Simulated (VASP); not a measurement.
CoO2 under changes of volume

One of the cells (9.935 Å³/atom); the others are scaled copies at fixed shape and fractional positions:

```
CELL_PARAMETERS angstrom
2.83948 0.00000 0.00000
-1.41974 2.45906 0.00000
0.00000 0.00000 4.26838
ATOMIC_POSITIONS crystal
Co 0.00000 0.00000 0.00000
O 0.66667 0.33333 0.80000
O 0.33333 0.66667 0.20000
```

| Property | Result |
| --- | --- |
| Program | VASP 6.6.1 |
| Functional | PBE |
| Potentials or basis | VASP PAW PBE potentials, release 64 (Co, O) |
| Cutoff | 520 eV |
| k mesh | 11 × 11 × 6 |
| Occupations | fermi-dirac, width 0.05 eV |
| Spin | collinear spin, ferromagnetic start |
| Starting moments | [2.0, 0.0, 0.0] μB |

```tsv
volume (Å³/atom)	energy over the lowest point (meV/atom)	pressure (GPa)	moment (μB per cell)	largest force (eV/Å)
9.155	106.41	31.8	0.56	2.514
9.350	?	?	?	?
9.545	44.68	19.0	0.63	1.747
9.935	10.99	8.6	0.69	1.096
10.129	2.95	4.3	0.73	0.810
10.324	0.00	0.4	0.76	0.547
```

Problem. What does the run at 9.350 Å³/atom give?

Solution. Energy over the lowest point 71.64 meV/atom; pressure 25.0 GPa; moment 0.59 μB per cell; largest force 2.115 eV/Å.

Worked out: A Birch-Murnaghan fit of order 3 (a polynomial in V^(-2/3)) to the other rows has its minimum at 10.35 Å³/atom, just outside them, with B0 = V·E''(V) = 198 GPa and B' = 4.5 at fixed shape and positions, which overstates the stiffness. It gives 71.66 meV/atom at 9.350 Å³/atom, against the run's 71.64, and -dE/dV = 25.2 GPa, against 25.0. A straight line through the other rows of the moment, of slope 0.171 μB per Å³/atom, gives 0.59 μB, against the run's 0.59.

Energies are extrapolated to zero smearing.

Caveats: a cell with one magnetic atom can't hold antiferromagnetic order, which such compounds often take; forces of over 1 eV/Å show positions far from the minimum, so gaps and moduli don't describe the material at rest (some runs).

Timing: 6 timed runs behind this (PBE equation of state; inputs of 3 atoms) took 63 to 97 s of wall time each (median 74 s), on one MPI rank of Intel Xeon Platinum 8488C (Sapphire Rapids). Launch command: `mpirun -np 1 vasp_std > vasp.out`. The hosts were shared with other jobs.
